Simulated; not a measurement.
Crystal: AlP.

```
P Al
1.0
     0.00000    2.72550    2.72550
     2.72550    0.00000    2.72550
     2.72550    2.72550    0.00000
P Al
1 1
Direct
  0.75000 0.75000 0.75000
  0.00000 0.00000 0.00000
```

```yaml
Program: an electronic-structure code
Task: relaxation of cell and atoms
Functional: BLYP
Potentials_or_basis: all-electron LAPW, scalar-relativistic
Basis_error_allowed: 0.001 eV/atom
k_mesh: 8 × 8 × 8
Occupations: fermi-dirac, width 0.05 eV
Spin: no spin polarisation
```

At the start: volume 20.25 Å³/atom.

How do energy, volume and symmetry change on relaxing?

Over 5 steps the energy falls by 19.3 meV/atom and the volume is 21.51 Å³/atom (+6.2 %); space group F-43m (No. 216, to 0.05 Å).

Step by step:
```csv
step,energy change (eV),largest force (eV/Å),volume (Å³)
1,0.0000,0.0000,40.49
2,-0.0353,0.0000,42.26
3,-0.0385,0.0000,42.94
4,-0.0385,0.0000,43.01
5,-0.0385,0.0000,43.01
```

Final structure:
```
P Al
1.0
     0.00000    2.78089    2.78089
     2.78089    0.00000    2.78089
     2.78089    2.78089    0.00000
P Al
1 1
Direct
  0.75000 0.75000 0.75000
  0.00000 0.00000 0.00000
```

Run time: the BLYP cell relaxation behind this (2 atoms in its input) took 35 s on one thread of Intel Xeon at 2.5 GHz (Skylake/Cascade Lake), with a peak memory of 0.28 GiB. The host was shared, and the program was a development build.
